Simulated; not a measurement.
Crystal: CrFeO3.

```
Fe Cr O
1.0
     2.52309    1.45671    4.55759
    -2.52309    1.45671    4.55759
     0.00000   -2.91342    4.55759
Fe Cr O
2 2 6
Direct
  0.85888 0.85888 0.85888
  0.14113 0.14113 0.14113
  0.65481 0.65481 0.65481
  0.34519 0.34519 0.34519
  0.74689 0.05455 0.44515
  0.05455 0.44515 0.74689
  0.44515 0.74689 0.05455
  0.25311 0.94545 0.55485
  0.94545 0.55485 0.25311
  0.55485 0.25311 0.94545
```

The cell comes from a database or a generator and needn't be the stable form of this composition.

```yaml
Program: an electronic-structure code
Task: single point
Functional: PBE
Potentials_or_basis: built-in PAW
Cutoff: "420 eV (not typed: the program's choice for these potentials)"
k_mesh: 7 × 7 × 7
Occupations: fermi-dirac, width 0.05 eV
Spin: collinear spin, ferromagnetic start
Starting_moments: "[3.0, 3.0, 3.0, 3.0, 0.0, 0.0, 0.0, 0.0, 0.0, 0.0] μB"
```

On this cell: pressure -1.3 GPa; largest force 1.065 eV/Å; net moment 4.00 μB per cell; site moments Fe +3.56; Cr -2.11; O +0.19 μB; band gap on the k mesh 0.23 eV, indirect (least direct gap 0.30 eV).

The same run follows on a disturbed copy (atoms moved at random, drawn with an rms of 0.05 Å):

```
CELL_PARAMETERS angstrom
2.52309 1.45671 4.55759
-2.52309 1.45671 4.55759
0.00000 -2.91342 4.55759
ATOMIC_POSITIONS crystal
Fe 0.85373 0.85425 0.85665
Fe 0.12618 0.14919 0.14516
Cr 0.64113 0.65505 0.66331
Cr 0.35323 0.34264 0.34687
O 0.75126 0.05958 0.43318
O 0.05560 0.43289 0.75132
O 0.44482 0.74459 0.06147
O 0.24672 0.95063 0.55117
O 0.96195 0.55162 0.24517
O 0.55718 0.25219 0.94847
```

Task: What changes?

Result: The energy moves by +18.0 meV/atom; pressure -0.8 GPa; largest force 1.690 eV/Å; net moment 4.00 μB per cell; site moments Fe +3.57, +3.47; Cr -2.11, -2.04; O +0.19, +0.20, +0.17, +0.18, +0.21 μB; band gap on the k mesh 0.22 eV, indirect (least direct gap 0.27 eV).

Forces in eV/Å, atoms in the order of the input:
```
Fe  -0.050 -0.147  0.578
Fe   0.592  0.355  0.352
Cr   0.545  0.504 -0.008
Cr  -0.522 -0.177 -0.515
O   -0.713 -1.183 -0.973
O   -0.296  1.057 -0.813
O    0.503 -0.118 -0.763
O    1.027 -0.039  0.925
O   -0.726 -0.907  0.660
O   -0.359  0.656  0.555
```

Stress tensor (GPa, compression positive):
```
-1.67 -0.32  0.96
-0.32  0.08  0.65
 0.96  0.65 -0.85
```

Caveats: odd divisions of the mesh miss points on the zone boundary, where band edges often lie, so the gap on the mesh can be too wide; only a ferromagnetic start was run, and an antiferromagnetic order may lie lower in energy; the starting moments weren't kept; forces of over 1 eV/Å show positions far from the minimum, so gaps and moduli don't describe the material at rest (some runs).

A k mesh can miss the band edges.

Run times: of two timed runs behind this (PBE single point; inputs of 10 atoms), the shorter took 29 s of wall time and the longer 3.2 min, on 4 threads of Arm Neoverse V2. Launch command: `dft run input.yaml --threads 4 --pin off --max-ram 11264MiB --backend cpu --events-out ev --progress --plain --runs-dir out`. The hosts were shared with other jobs. The program was a development build.
